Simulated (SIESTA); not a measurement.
**BaMn2As2 under changes of volume**

One of the cells (24.325 Å³/atom); the others are scaled copies at fixed shape and fractional positions:

```
CELL_PARAMETERS angstrom
-2.13184 2.13184 6.69049
2.13184 -2.13184 6.69049
2.13184 2.13184 -6.69049
ATOMIC_POSITIONS crystal
Ba 0.00000 0.00000 0.00000
As 0.36192 0.36192 0.00000
As 0.63808 0.63808 0.00000
Mn 0.25000 0.75000 0.50000
Mn 0.75000 0.25000 0.50000
```

The cell is a database's computed one.

| Item | Value |
| --- | --- |
| Program | SIESTA 5.4.2 |
| Functional | PBEsol |
| Potentials or basis | PseudoDojo 0.4 standard (PBEsol files) |
| Basis | DZP (energy shift 0.003 Ry; two zetas on semicore shells; d shell added on Ba) |
| Grid cutoff | 800 Ry |
| Energy shift | 0.003 Ry |
| k mesh | 7 × 7 × 7 |
| Occupations | fermi-dirac, width 0.05 eV |
| Spin | collinear spin, ferromagnetic start |
| Starting moments | [0.0, 0.0, 0.0, 4.0, 4.0] μB |

| volume (Å³/atom) | energy over the lowest point (meV/atom) | pressure (GPa) | moment (μB per cell) | largest force (eV/Å) |
| --- | --- | --- | --- | --- |
| 22.866 | 0.00 | -4.0 | 7.40 | 0.521 |
| 23.352 | 13.15 | -4.7 | 7.64 | 0.522 |
| 23.839 | ? | ? | ? | ? |
| 24.325 | 45.80 | -6.0 | 8.05 | 0.561 |
| 24.812 | 64.64 | -6.5 | 8.21 | 0.577 |
| 25.298 | 85.65 | -7.0 | 8.34 | 0.613 |

What does the run at 23.839 Å³/atom give?

Energy over the lowest point 28.55 meV/atom; pressure -5.4 GPa; moment 7.86 μB per cell; largest force 0.545 eV/Å.

Worked out: A Birch-Murnaghan fit of order 3 (a polynomial in V^(-2/3)) to the other rows has no minimum within the range. It gives 28.48 meV/atom at 23.839 Å³/atom, against the run's 28.55, and -dE/dV = -5.4 GPa, against -5.4. A parabola through the other rows of the moment, of slope 0.417 μB per Å³/atom there, gives 7.86 μB, against the run's 7.86.

Energies are extrapolated to zero smearing.

Caveats: this set's barium file shifts pressures by up to 1 GPa against other sets; short orbitals over semicore shells can move pressures by several GPa; the basis of atomic orbitals isn't converged, which shifts pressures, moduli and gaps; only a ferromagnetic start was run, and an antiferromagnetic order may lie lower in energy.

Cost: 6 timed runs behind this (PBEsol single point; inputs of 5 atoms) needed 6 to 7.3 min of wall time each (median 6.6 min), on one thread of Arm Neoverse V2. Launch command of the longest: `siesta BaMn2As2.fdf > BaMn2As2.out 2>&1`. The hosts were shared with other jobs.
